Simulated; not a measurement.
**CrI₂: what changed settings do**

All trials start from this input:

```yaml
crystal:
  lattice:
    - [3.935452, -1.973483, 0.0]
    - [3.935452, 1.973483, 0.0]
    - [-3.472495, 0.0, 7.313896]
  atoms:
    - { symbol: Cr, position: [0.0, 0.0, 0.0], spin: 3.0 }
    - { symbol: I, position: [0.276363, 0.276363, 0.776738] }
    - { symbol: I, position: [0.723637, 0.723637, 0.223262] }
basis:
  ecutwfc: 420
kpoints:
  mp_grid: { grid: [4, 4, 2] }
hamiltonian:
  xc: pbe
scf:
  occupations: { method: gaussian, width: 0.1 }
  lower_state_search: "off"
output:
  forces: true
  stress: true
  eigenvalues: true
  populations: true
magnetization:
  spin_polarized: true
```

Command:

```bash
dft run input.yaml --threads 1 --pin off --max-ram 1331MiB --backend cpu --events-out ev --progress --plain --runs-dir out
```

The run converges in 11 SCF iterations on 14 irreducible k-points: pressure 0.05 GPa, largest force 0.028 eV/Å, gap on the sampled k-points 0.44 eV, cell moment 4.00 μB.

The inputs are trials, many of them unsound on purpose. Their numbers show the effect of the settings and aren't properties of the material. Each trial's input is given as a difference from the reference's; energies are extrapolated to zero smearing where there is one, and pressure is positive in compression.

Trial 1:

```diff
 crystal:
   atoms:
-    - { symbol: Cr, position: [0.0, 0.0, 0.0], spin: 3.0 }
+    - { symbol: Cr, position: [0.0, 0.0, 0.0], spin: 4.0 }
 scf:
-  occupations: { method: gaussian, width: 0.1 }
+  occupations: { method: gaussian }
```

The run converges in 11 SCF iterations on 14 irreducible k-points: the reference's energy to 0.01 meV per atom, pressure 0.05 GPa, largest force 0.028 eV/Å, gap on the sampled k-points 0.44 eV, cell moment 4.00 μB.

Cost: two timed runs behind this (PBE single point; inputs of 3 atoms) took 11 s of wall time each, on one thread (processor not recorded). The program was a development build.
